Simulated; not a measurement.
# GaAs: energy and pressure over a range of volumes

One table from this session's results is given with a row withheld; the runs are named, their logs left out.

Program: an electronic-structure code. Level of theory: DFT PBE, scalar-relativistic. These are calculated values, not measurements.

## The system as given

The structure is cubic, space group F-43m (No. 216). The conventional cell has a = 5.654 Å, b = 5.654 Å, c = 5.654 Å, α = 90.00°, β = 90.00°, γ = 90.00°. Ga (site symmetry -43m) is surrounded by 4 As at 2.45 Å. Around As (site symmetry -43m) lie 4 Ga at 2.45 Å.

Coordinates:

```cif
data_structure
_symmetry_space_group_name_H-M 'P 1'
_symmetry_Int_Tables_number 1
_cell_length_a 3.9978
_cell_length_b 3.9978
_cell_length_c 3.9978
_cell_angle_alpha 60.000
_cell_angle_beta 60.000
_cell_angle_gamma 60.000
_cell_volume 45.18
loop_
_atom_site_label
_atom_site_type_symbol
_atom_site_fract_x
_atom_site_fract_y
_atom_site_fract_z
_atom_site_occupancy
Ga1 Ga 0.00000 0.00000 0.00000 1
As1 As 0.75000 0.75000 0.75000 1
```

Structure: COD 9008845, as refined from experiment and not relaxed.

Atoms are numbered in the order of the input: Ga1, As2.

The first run:

File input.yaml:

```yaml
crystal:
  lattice:
    - [0.0, 2.7696338872, 2.7696338872]
    - [2.7696338872, 0.0, 2.7696338872]
    - [2.7696338872, 2.7696338872, 0.0]
  atoms:
    - { symbol: Ga, position: [0.0, 0.0, 0.0] }
    - { symbol: As, position: [0.75, 0.75, 0.75] }
kpoints:
  mp_grid: { grid: [11, 11, 11] }
scf:
  occupations: { method: fermi_dirac, width: 0.05 }
hamiltonian:
  xc: pbe
  pseudopotentials: { kind: all_electron, lapw: { basis_error: 0.0005 } }
output:
  forces: true
  stress: true
  eigenvalues: true
```

Started as:

```sh
$ dft run input.yaml --threads 1 --pin off --max-ram 2048MiB --backend cpu --events-out ev --progress --plain --runs-dir out
```

Steps of the session up to this table: Volume × 0.9405, LAPW; Volume × 0.9405, PAW; Volume × 0.9405, crystal datasets; Volume × 0.97, LAPW; Volume × 0.97, PAW; Volume × 1.03, LAPW; Volume × 1.03, PAW; Volume × 1.06, LAPW; Volume × 1.06, PAW; Volume × 1.06, crystal datasets.

One table of the session follows, with a row left open; its other results are not shown here.

| method | volume (Å³/atom) | pressure (GPa) |
| --- | --- | --- |
| LAPW | 21.246 | 8.62 |
| LAPW | 21.912 | 5.76 |
| LAPW | 22.590 | 3.29 |
| LAPW | 23.267 | 1.20 |
| LAPW | 23.945 | -0.57 |
| PAW | 21.246 | 8.62 |
| PAW | 21.912 | 5.76 |
| PAW | 22.590 | 3.29 |
| PAW | 23.267 | ? |
| PAW | 23.945 | -0.58 |
| crystal datasets | 21.246 | 8.62 |
| crystal datasets | 22.590 | 3.29 |
| crystal datasets | 23.945 | -0.57 |

Estimate the missing values for PAW, 23.267.

As computed: pressure (GPa): 1.19. In the column «pressure (GPa)» it lies between crystal datasets, 23.945 (-0.57) and LAPW, 23.267 (1.20).

Limits of these values: Warnings in the runs' records: crystal datasets made.

Time and hardware: 13 timed runs behind this (inputs of 2 atoms) took 5.8 to 60 s of wall time each (median 18 s), on one thread of Arm Neoverse V1. The hosts were shared, and the program was a development build.
